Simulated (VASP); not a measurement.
# MoSe2 in VASP: reference runs

Aim: a first look at MoSe2 with PBE, on the cell as given and on a disturbed one.

Program: VASP 6.6.1. These are calculated values, not measurements. Logs are shortened: lines on timing, memory, paths and dates and some standing lists are left out, and cuts for length are marked.

### 1 The slab as given

The cell holds a slab with vacuum, 3 atoms: a = 3.320 Å, b = 3.320 Å, c = 17.591 Å, α = 90.00°, β = 90.00°, γ = 120.00°.

### 2 Single point, PBE

Input file INCAR:

```
SYSTEM = MoSe2
PREC = Accurate
ENCUT = 520
EDIFF = 1E-7
ISMEAR = -1
SIGMA = 0.05
LREAL = .False.
LASPH = .True.
NELM = 100
ALGO = Normal
ISIF = 2
LWAVE = .False.
LCHARG = .True.
GGA = PE
LELF = .True.
LVHAR = .True.
NBANDS = 20
```

Input file KPOINTS:

```
Automatic mesh
0
Gamma
  9 9 2
  0 0 0
```

Input file POSCAR:

```
MoSe2
1.0
    3.3203649265      0.0000000000      0.0000000000
   -1.6601824633      2.8755203762      0.0000000000
    0.0000000000      0.0000000000     17.5912527600
Mo Se
1 2
Direct
    0.0000000000      0.0000000000      0.0000000000
    0.3333333333      0.6666666667      0.9059876900
    0.3333333333      0.6666666667      0.0940123100
```

Potentials or basis: VASP PAW PBE potentials, release 64 (Mo_sv, Se).

Run with:

```bash
cat potpaw_PBE.64/Mo_sv/POTCAR potpaw_PBE.64/Se/POTCAR > POTCAR
mpirun -np 1 vasp_std > vasp.out
```

OUTCAR:

```text
SYSTEM = MoSe2
   PREC = Accurate
   ENCUT = 520
   EDIFF = 1E-7
   ISMEAR = -1
   LREAL = .False.
   LASPH = .True.
   NELM = 100
   ISIF = 2
   GGA = PE

 ion  position               nearest neighbor table
   1  0.000  0.000  0.000-   2 2.53   3 2.53   2 2.53   3 2.53   2 2.53   3 2.53
   2  0.333  0.667  0.906-   1 2.53   1 2.53   1 2.53
   3  0.333  0.667  0.094-   1 2.53   1 2.53   1 2.53

  LATTYP: Found a hexagonal cell.
 ALAT       =     3.3203649265
 C/A-ratio  =     5.2979877662

  Lattice vectors:

 A1 = (   3.3203649265,   0.0000000000,   0.0000000000)
 A2 = (  -1.6601824633,   2.8755203762,   0.0000000000)
 A3 = (   0.0000000000,   0.0000000000,  17.5912527600)

Analysis of symmetry for initial positions (statically):
=====================================================================
 Subroutine PRICEL returns:
 Original cell was already a primitive cell.

 Routine SETGRP: Setting up the symmetry group for a
 hexagonal supercell.

 Subroutine GETGRP returns: Found 12 space group operations
 (whereof 12 operations were pure point group operations)
 out of a pool of 24 trial point group operations.

The static configuration has the point symmetry D_3h.

Analysis of symmetry for dynamics (positions and initial velocities):
=====================================================================
 Subroutine PRICEL returns:
 Original cell was already a primitive cell.

 Routine SETGRP: Setting up the symmetry group for a
 hexagonal supercell.

 Subroutine GETGRP returns: Found 12 space group operations
 (whereof 12 operations were pure point group operations)
 out of a pool of 24 trial point group operations.

The dynamic configuration has the point symmetry D_3h.

 Subroutine INISYM returns: Found 12 space group operations
 (whereof 12 operations are pure point group operations),
 and found     1 'primitive' translations

----------------------------------------------------------------------------------------

                                     Primitive cell

  volume of cell :     167.9574

  direct lattice vectors                    reciprocal lattice vectors
     3.320364926  0.000000000  0.000000000     0.301171715  0.173881571  0.000000000
    -1.660182463  2.875520376  0.000000000     0.000000000  0.347763142  0.000000000
     0.000000000  0.000000000 17.591252760     0.000000000  0.000000000  0.056846435

  length of vectors
     3.320364926  3.320364927 17.591252760     0.347763142  0.347763142  0.056846435

  position of ions in fractional coordinates (direct lattice)
     0.000000000  0.000000000  0.000000000
     0.333333333  0.666666667  0.905987690
     0.333333333  0.666666667  0.094012310

  ion indices of the primitive-cell ions
   primitive index   ion index
                 1           1
                 2           2
                 3           3

----------------------------------------------------------------------------------------

 KPOINTS: Automatic mesh

Automatic generation of k-mesh.
 Grid dimensions read from file:
 generate k-points for:    9    9    2

 Generating k-lattice:

  Cartesian coordinates                     Fractional coordinates (reciprocal lattice)
     0.033463524  0.019320175  0.000000000     0.111111111  0.000000000  0.000000000
     0.000000000  0.038640349  0.000000000     0.000000000  0.111111111  0.000000000
     0.000000000  0.000000000  0.028423217     0.000000000  0.000000000  0.500000000

  Length of vectors
     0.038640349  0.038640349  0.028423217

  Shift w.r.t. Gamma in fractional coordinates (k-lattice)
     0.000000000  0.000000000  0.000000000

 Subroutine IBZKPT returns following result:
 ===========================================

 Found     24 irreducible k-points:

 Following reciprocal coordinates:
            Coordinates               Weight
  0.000000  0.000000  0.000000      1.000000
  0.111111  0.000000  0.000000      6.000000
  0.222222  0.000000  0.000000      6.000000
  0.333333  0.000000  0.000000      6.000000
  0.444444  0.000000  0.000000      6.000000
  0.111111  0.111111  0.000000      6.000000
[... 16 lines left out ...]
  0.333333  0.222222  0.500000     12.000000
  0.333333  0.333333  0.500000      2.000000
   k-points           NKPTS =     24   k-points in BZ     NKDIM =     24   number of bands    NBANDS=     20
   number of dos      NEDOS =    301   number of ions     NIONS =      3
   total plane-waves  NPLWV = 109760
   dimension x,y,z NGX =    28 NGY =   28 NGZ =  140
   dimension x,y,z NGXF=    56 NGYF=   56 NGZF=  280
   ions per type =               1   2
   NGX,Y,Z   is equivalent  to a cutoff of  14.02, 14.02, 13.23 a.u.
   NGXF,Y,Z  is equivalent  to a cutoff of  28.04, 28.04, 26.46 a.u.
 SYSTEM =  MoSe2
   PREC   = accura    normal or accurate (medium, high low for compatibility)
   ISTART =      0    job   : 0-new  1-cont  2-samecut
   ICHARG =      2    charge: 1-file 2-atom 10-const
   ISPIN  =      1    spin polarized calculation?
   LNONCOLLINEAR =      F non collinear calculations
   LSORBIT =      F    spin-orbit coupling
   LASPH  =      T    aspherical Exc in radial PAW
   ENCUT  =  520.0 eV  38.22 Ry    6.18 a.u.   6.17  6.17 32.71*2*pi/ulx,y,z
   NELM   =    100;   NELMIN=  2; NELMDL= -5     # of ELM steps
   EDIFF  = 0.1E-06   stopping-criterion for ELM
   LREAL  =      F    real-space projection
   EDIFFG = 0.1E-05   stopping-criterion for IOM
   NSW    =      0    number of steps for IOM
   IBRION =     -1    ionic relax: 0-MD 1-quasi-New 2-CG
   NFREE  =      0    steps in history (QN), initial steepest desc. (CG)
   ISIF   =      2    stress and relaxation
   ISYM   =      2    0-nonsym 1-usesym 2-fastsym
   POTIM  = 0.5000    time-step for ionic-motion
   TEBEG  =    0.0;   TEEND  =   0.0 temperature during run
   PSTRESS=    0.0 pullay stress
   NELECT =      26.0000    total number of electrons
   NUPDOWN=      -1.0000    fix difference up-down
   EMIN   =  10.00;   EMAX   =-10.00  energy-range for DOS
   EFERMI =   0.00;   METHOD = LEGACY
   ISMEAR =    -1;   SIGMA  =   0.05  broadening in eV -4-tet -1-fermi 0-gaus
   EFERMI_NEDOS =   21; number of points for ismear=-14 and -15
   IALGO  =     38    algorithm
   IMIX   =      4    mixing-type and parameters
     AMIX     =   0.40;   BMIX     =  1.00
     AMIX_MAG =   1.60;   BMIX_MAG =  1.00
  volume/ion in A,a.u.               =      55.99       377.81
  Fermi-wavevector in a.u.,A,eV,Ry     =   0.879022  1.661110 10.512938  0.772679
  Thomas-Fermi vector in A             =   1.999188
   LORBIT       =      0    0 simple, 1 ext, 2 COOP (PROOUT), +10 PAW based schemes
   GGA     = PE    functional components
   LHFCALC =     F    Hartree Fock is set to
   AEXX    =    0.0000 exact exchange contribution
   IVDW    =     0    specifies the selected vdW correction
   LEPSILON=     F    determine dielectric tensor
   LRPA    =     F    only Hartree local field effects (RPA)
 non-spin polarized calculation
  energy-cutoff  :      520.00
  volume of cell :      167.96
 maximum number of plane-waves:      4554
 NGX is ok and might be reduce to    28
   NGX = 13   NGY = 13   NGZ = 65

 number of electron      26.0000004 magnetization

 Free energy of the ion-electron system (eV)
  ---------------------------------------------------
  ext. energy  EPLUGINS =         0.00000000
  ---------------------------------------------------
  free energy    TOTEN  =       -19.98421062 eV

  energy without entropy =      -19.98421057  energy(sigma->0) =      -19.98421060

 E-fermi :  -0.5304     XC(G=0):  -4.4786

 val. band max:       -1.2456719543   @ k =   0.3333   0.3333   0.5000
 cond. band min:       0.1829836408   @ k =   0.3333   0.3333   0.0000
 fundamental gap:      1.4286555951
 Fermi energy:        -0.5303925920

 k-point     1 :       0.0000    0.0000    0.0000
  band No.  band energies     occupation
      1     -62.0649      2.00000
      2     -36.2110      2.00000
      3     -36.0555      2.00000
      4     -36.0555      2.00000
      5     -15.4269      2.00000
      6     -14.3833      2.00000
[... 12 lines left out ...]
     19       3.8619      0.00000
     20       4.4462      0.00000

 k-point     2 :       0.1111    0.0000    0.0000
  band No.  band energies     occupation
      1     -62.0624      2.00000
      2     -36.2050      2.00000
      3     -36.0842      2.00000
      4     -36.0621      2.00000
      5     -15.2640      2.00000
      6     -14.2967      2.00000
[... 12 lines left out ...]
     19       4.0954      0.00000
     20       4.9360      0.00000

 k-point     3 :       0.2222    0.0000    0.0000
  band No.  band energies     occupation
      1     -62.0560      2.00000
      2     -36.1899      2.00000
      3     -36.1563      2.00000
      4     -36.0787      2.00000
      5     -14.8176      2.00000
      6     -14.0602      2.00000
[... 12 lines left out ...]
     19       4.7380      0.00000
     20       5.6226      0.00000

 k-point     4 :       0.3333    0.0000    0.0000
  band No.  band energies     occupation
      1     -62.0488      2.00000
      2     -36.2372      2.00000
      3     -36.1726      2.00000
      4     -36.0975      2.00000
      5     -14.2284      2.00000
      6     -13.7539      2.00000
[... 12 lines left out ...]
     19       5.6333      0.00000
     20       5.9821      0.00000

 k-point     5 :       0.4444    0.0000    0.0000
  band No.  band energies     occupation
      1     -62.0440      2.00000
      2     -36.2894      2.00000
      3     -36.1613      2.00000
      4     -36.1098      2.00000
      5     -13.7711      2.00000
      6     -13.5249      2.00000
[... 12 lines left out ...]
     19       6.0786      0.00000
     20       6.1099      0.00000
[... 353 lines left out ...]
      6     -13.4564      2.00000
[... 12 lines left out ...]
     19       6.7868      0.00000
     20       6.9254      0.00000

 k-point    22 :       0.2222    0.2222    0.5000
  band No.  band energies     occupation
      1     -62.0456      2.00000
      2     -36.2420      2.00000
      3     -36.1650      2.00000
      4     -36.1369      2.00000
      5     -13.9462      2.00000
      6     -13.5991      2.00000
[... 12 lines left out ...]
     19       6.1224      0.00000
     20       6.3470      0.00000

 k-point    23 :       0.3333    0.2222    0.5000
  band No.  band energies     occupation
      1     -62.0420      2.00000
      2     -36.2610      2.00000
      3     -36.1677      2.00000
      4     -36.1563      2.00000
      5     -13.5840      2.00000
      6     -13.4072      2.00000
[... 12 lines left out ...]
     19       6.6144      0.00000
     20       7.1054      0.00000

 k-point    24 :       0.3333    0.3333    0.5000
  band No.  band energies     occupation
      1     -62.0407      2.00000
      2     -36.2383      2.00000
      3     -36.2079      2.00000
      4     -36.1533      2.00000
      5     -13.4575      2.00000
      6     -13.3336      2.00000
[... 12 lines left out ...]
     19       5.6253      0.00000
     20       7.7028      0.00000

------------------------ aborting loop because EDIFF is reached ----------------------------------------

  FORCE on cell =-STRESS in cart. coord.  units (eV):
  Direction    XX          YY          ZZ          XY          YZ          ZX
  --------------------------------------------------------------------------------------
  -------------------------------------------------------------------------------------
  Total        0.3495841      0.3495841      0.9181019     -0.0000000      0.0000000      0.0000000
  in kB        3.3347500      3.3347500      8.7579492     -0.0000000      0.0000000      0.0000000
  external PRESSURE =       5.1424830 kB  Pullay stress =       0.0000000 kB

 VOLUME and BASIS-vectors are now :
 -----------------------------------------------------------------------------
  energy-cutoff  :      520.00
  volume of cell :      167.96
      direct lattice vectors                 reciprocal lattice vectors
     3.320364926  0.000000000  0.000000000     0.301171715  0.173881571  0.000000000
    -1.660182463  2.875520376  0.000000000     0.000000000  0.347763142  0.000000000
     0.000000000  0.000000000 17.591252760     0.000000000  0.000000000  0.056846435

 POSITION                                       TOTAL-FORCE (eV/Angst)
 -----------------------------------------------------------------------------------
      0.00000      0.00000      0.00000        -0.000000      0.000000      0.000000
     -0.00000      1.91701     15.93746         0.000000      0.000000     -0.279955
     -0.00000      1.91701      1.65379         0.000000     -0.000000      0.279955
 -----------------------------------------------------------------------------------
    total drift:                                0.000000     -0.000000     -0.000000

  FREE ENERGIE OF THE ION-ELECTRON SYSTEM (eV)
  ---------------------------------------------------
  free  energy   TOTEN  =       -19.9842106243 eV

  energy  without entropy=      -19.9842105739  energy(sigma->0) =      -19.98421060
```

Run time: 4.7 min. Hardware: 1 thread of Intel Xeon Platinum 8375C at 2.90GHz (Ice Lake), shared host; peak memory 0.35 GiB.

What came out:

| Property | Result |
| --- | --- |
| Free energy | -19.9842 eV |
| Largest force | 0.280 eV/Å |
| Band gap on the k mesh | 1.43 eV, direct |

Forces in eV/Å, atoms in the order of the input:
```
Mo   0.000  0.000  0.000
Se   0.000  0.000 -0.280
Se   0.000  0.000  0.280
```

### 3 Single point, PBE (atoms moved at random, drawn with an rms of 0.05 Å)

Input file INCAR:

```
SYSTEM = MoSe2
ALGO = Normal
EDIFF = 1E-7
ENCUT = 520
GGA = PE
ISIF = 2
ISMEAR = -1
LASPH = .True.
LCHARG = .False.
LREAL = .False.
LWAVE = .False.
NBANDS = 20
NELM = 80
PREC = Accurate
SIGMA = 0.05
```

Input file KPOINTS:

```
k-points
0
Gamma
  9 9 2
  0 0 0
```

Input file POSCAR:

```
MoSe2
1.0
    3.3203649265      0.0000000000      0.0000000000
   -1.6601824633      2.8755203762      0.0000000000
    0.0000000000      0.0000000000     17.5912527600
Mo Se
1 2
Direct
    0.0022230000      0.0044810000      0.0006590000
    0.3290660000      0.6618960000      0.9072930000
    0.3287440000      0.6574770000      0.0921140000
```

Potentials or basis: VASP PAW PBE potentials, release 64 (Mo_sv, Se).

Run with:

```bash
cat potpaw_PBE.64/Mo_sv/POTCAR potpaw_PBE.64/Se/POTCAR > POTCAR
mpirun -np 1 vasp_std > vasp.out
```

OUTCAR:

```text
SYSTEM = MoSe2
   EDIFF = 1E-7
   ENCUT = 520
   GGA = PE
   ISIF = 2
   ISMEAR = -1
   LASPH = .True.
   LREAL = .False.
   NELM = 80
   PREC = Accurate

 ion  position               nearest neighbor table
   1  0.002  0.004  0.001-   3 2.47   2 2.50   3 2.52   3 2.52   2 2.53   2 2.54
   2  0.329  0.662  0.907-   1 2.50   1 2.53   1 2.54
   3  0.329  0.657  0.092-   1 2.47   1 2.52   1 2.52

  LATTYP: Found a hexagonal cell.
 ALAT       =     3.3203649265
 C/A-ratio  =     5.2979877662

  Lattice vectors:

 A1 = (   3.3203649265,   0.0000000000,   0.0000000000)
 A2 = (  -1.6601824633,   2.8755203762,   0.0000000000)
 A3 = (   0.0000000000,   0.0000000000,  17.5912527600)

Analysis of symmetry for initial positions (statically):
=====================================================================
 Subroutine PRICEL returns:
 Original cell was already a primitive cell.

 Routine SETGRP: Setting up the symmetry group for a
 hexagonal supercell.

 Subroutine GETGRP returns: Found  1 space group operations
 (whereof  1 operations were pure point group operations)
[... 159 lines left out ...]
  ---------------------------------------------------
  ext. energy  EPLUGINS =         0.00000000
  ---------------------------------------------------
  free energy    TOTEN  =       -19.93984953 eV

  energy without entropy =      -19.93984945  energy(sigma->0) =      -19.93984949

 E-fermi :  -0.5954     XC(G=0):  -4.4577

 val. band max:       -1.2962546269   @ k =   0.3333   0.3333   0.5000
 cond. band min:       0.0936441992   @ k =   0.3333   0.3333   0.0000
 fundamental gap:      1.3898988261
 Fermi energy:        -0.5954289164

 k-point     1 :       0.0000    0.0000    0.0000
  band No.  band energies     occupation
      1     -62.0716      2.00000
      2     -36.2250      2.00000
      3     -36.0815      2.00000
      4     -36.0720      2.00000
      5     -15.5279      2.00000
      6     -14.3976      2.00000
[... 541 lines left out ...]
     19       6.1864      0.00000
     20       6.2825      0.00000

 [... further k-points ...]
[... 5 lines left out ...]
  --------------------------------------------------------------------------------------
  -------------------------------------------------------------------------------------
  Total        0.6848142      1.2189572      2.5474839     -0.0224197      0.2135426     -0.0811597
  in kB        6.5325738     11.6278654     24.3009359     -0.2138658      2.0370237     -0.7741977
  external PRESSURE =      14.1537917 kB  Pullay stress =       0.0000000 kB

 VOLUME and BASIS-vectors are now :
 -----------------------------------------------------------------------------
  energy-cutoff  :      520.00
  volume of cell :      167.96
      direct lattice vectors                 reciprocal lattice vectors
     3.320364926  0.000000000  0.000000000     0.301171715  0.173881571  0.000000000
    -1.660182463  2.875520376  0.000000000     0.000000000  0.347763142  0.000000000
     0.000000000  0.000000000 17.591252760     0.000000000  0.000000000  0.056846435

 POSITION                                       TOTAL-FORCE (eV/Angst)
 -----------------------------------------------------------------------------------
     -0.00006      0.01289      0.01159        -0.054538     -0.626089     -0.493829
     -0.00625      1.90330     15.96042         0.051963      0.244145     -0.541433
      0.00002      1.89059      1.62040         0.002575      0.381944      1.035261
 -----------------------------------------------------------------------------------
    total drift:                                0.000032     -0.000117     -0.000388

  FREE ENERGIE OF THE ION-ELECTRON SYSTEM (eV)
  ---------------------------------------------------
  free  energy   TOTEN  =       -19.9398495272 eV

  energy  without entropy=      -19.9398494488  energy(sigma->0) =      -19.93984949
```

OSZICAR:

```text
N       E                     dE             d eps       ncg     rms          rms(c)
DAV:   1     0.150753237823E+03    0.15075E+03   -0.11992E+04  4280   0.106E+03
DAV:   2    -0.108358748340E+02   -0.16159E+03   -0.15741E+03  4416   0.240E+02
DAV:   3    -0.208028685561E+02   -0.99670E+01   -0.98744E+01  4304   0.511E+01
[... 14 lines left out ...]
DAV:  18    -0.199398303705E+02   -0.34570E-04   -0.16458E-06  3456   0.337E-03    0.187E-03
DAV:  19    -0.199398452689E+02   -0.14898E-04   -0.12048E-06  3540   0.359E-03    0.931E-04
DAV:  20    -0.199398485499E+02   -0.32810E-05   -0.15928E-07  3500   0.104E-03    0.523E-04
DAV:  21    -0.199398494404E+02   -0.89046E-06   -0.37691E-08  2908   0.499E-04    0.135E-04
DAV:  22    -0.199398495272E+02   -0.86804E-07   -0.17201E-09  2600   0.135E-04
   1 F= -.19939850E+02 E0= -.19939849E+02  d E =-.783810E-07
```

Wall time 13 min (1 thread of Intel Xeon Platinum 8375C at 2.90GHz (Ice Lake), shared host); peak memory 0.49 GiB.

What came out:

| Quantity | Value |
| --- | --- |
| Free energy | -19.9398 eV |
| Largest force | 1.103 eV/Å |
| Band gap on the k mesh | 1.39 eV, direct |

Forces in eV/Å, atoms in the order of the input:
```
Mo  -0.055 -0.626 -0.494
Se   0.052  0.244 -0.541
Se   0.003  0.382  1.035
```

Levels at points of the mesh, in eV from the valence-band top:
| k point | band 11 | band 12 | band 13 | band 14 | band 15 | band 16 |
| --- | --- | --- | --- | --- | --- | --- |
| (0.00, 0.00, 0.00) | -1.38 | -1.14 | -0.07 | 2.75 | 3.03 | 3.19 |
| (0.00, 0.00, 0.50) | -1.38 | -1.14 | -0.07 | 2.75 | 3.03 | 3.19 |
